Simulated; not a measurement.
The calculation used DFT PBE, scalar-relativistic, plane waves, PAW. Settings: cutoff 420 eV, Γ-centred meshes spaced at most about 0.3 Å⁻¹ (2π included), Gaussian smearing. No spin polarisation.

These are static total energies at zero pressure.

Question: Order these relaxed structures of MgO by energy, lowest first, with the energy over the lowest of them.
A.

```xyz
2
Lattice="0.0000 2.1267 2.1267 2.1267 0.0000 2.1267 2.1267 2.1267 0.0000" Properties=species:S:1:pos:R:3 pbc="T T T"
Mg    0.0000    0.0000    0.0000
O     2.1267    2.1267    2.1267
```

B.

```xyz
2
Lattice="2.6597 0.0000 0.0000 0.0000 2.6597 0.0000 0.0000 0.0000 2.6597" Properties=species:S:1:pos:R:3 pbc="T T T"
Mg    0.0000    0.0000    0.0000
O     1.3298    1.3298    1.3298
```

Answer: A (0 meV/atom), B (751 meV/atom). Forms: A rock salt type, Fm-3m; B caesium chloride type, Pm-3m. Counting O atoms around Mg (those within 1.25 times the shortest such distance or 1.15 times the sum of covalent radii): A has Mg 6; B has Mg 8. Origin: A, reached from a Materials Project cell, among other starts; B, invented. Shaken at random and relaxed again, A came back. Shaken at random and relaxed again, B falls into a cell with the nickel arsenide type, space group P6_3/mmc (No. 194), 0.60 eV/atom lower, so it is a saddle point or a shallow minimum.

Cells without such a test can be saddle points. Some types were kept out of the candidates beforehand, so the set may lack a known form.
